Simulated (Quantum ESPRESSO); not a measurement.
Runs of Quantum ESPRESSO 7.5 on CrBr2. It takes space group C2/m (No. 12, monoclinic). The conventional cell has a = 7.489 Å, b = 3.662 Å, c = 6.507 Å, α = 90.00°, β = 96.41°, γ = 90.00°. Br (site symmetry m) has 2 Cr at 2.55 Å as nearest neighbours. Around Cr (site symmetry 2/m) lie 4 Br at 2.55 Å. The cell is a database's computed one.

```csv
task,level,potentials or basis,U,k mesh,smearing,form of the LDA correlation,k mesh for the Wannier functions,start of the occupations,hubbard projectors,q mesh,gap on the mesh (eV),pressure (GPa),moment (μB),largest force (eV/Å)
band structure,LDA,GBRV 1.5 LDA,-,8 × 8 × 4,fermi-dirac 0.05 eV,PZ81,-,-,-,-,0.26,-4.1,4.00,(c)
band structure,PBEsol,GBRV 1.5 PBEsol,-,8 × 8 × 4,fermi-dirac 0.05 eV,-,-,-,-,-,(b),-2.3,4.00,0.38
Wannier functions,PBEsol,GBRV 1.5 PBEsol,-,6 × 6 × 3,fermi-dirac 0.05 eV,-,5 × 5 × 2,-,-,-,(a),-2.3,4.00,0.38
Hubbard U by linear response,PBEsol+U,GBRV 1.5 PBEsol,Cr d U = 6.2 eV,6 × 6 × 4,methfessel-paxton 0.272 eV,-,-,default,ortho-atomic,1 × 1 × 1,2.87,0.5,4.00,0.24
```

Alike in all rows: spin collinear, ferromagnetic start; cell as given; cutoff (eV) 612.

Q: Fill in the values left out.

A: (a) 0.54; (b) 0.39; (c) 0.56.

Caveats: this functional lacks dispersion, which binds the layers, so the pressure and a relaxed spacing across them are unreliable (some runs); some levels on the path didn't converge (some runs); the Wannier minimisation didn't converge (some runs); the mesh misses the band edges, which the band path finds closer together (some runs); this smearing can shift energies of a crystal with a gap (some runs); the computed U isn't converged in cell size (some runs).

A k mesh can miss the band edges, and the runs leave out spin-orbit coupling on Br.

Not every run made on this cell is shown here.

Run times: 4 timed runs behind this (inputs of 3 atoms) took 3.4 to 27 min of wall time each, on 1 to 2 threads or MPI ranks of Arm Neoverse V1 or Intel Xeon Platinum 8259CL (Skylake/Cascade Lake). For example: LDA band structure, 3.4 min on 2 MPI ranks; PBEsol band structure, 6.1 min on 2 MPI ranks. This isn't a like-for-like benchmark. The hosts were shared, so the times are rough.
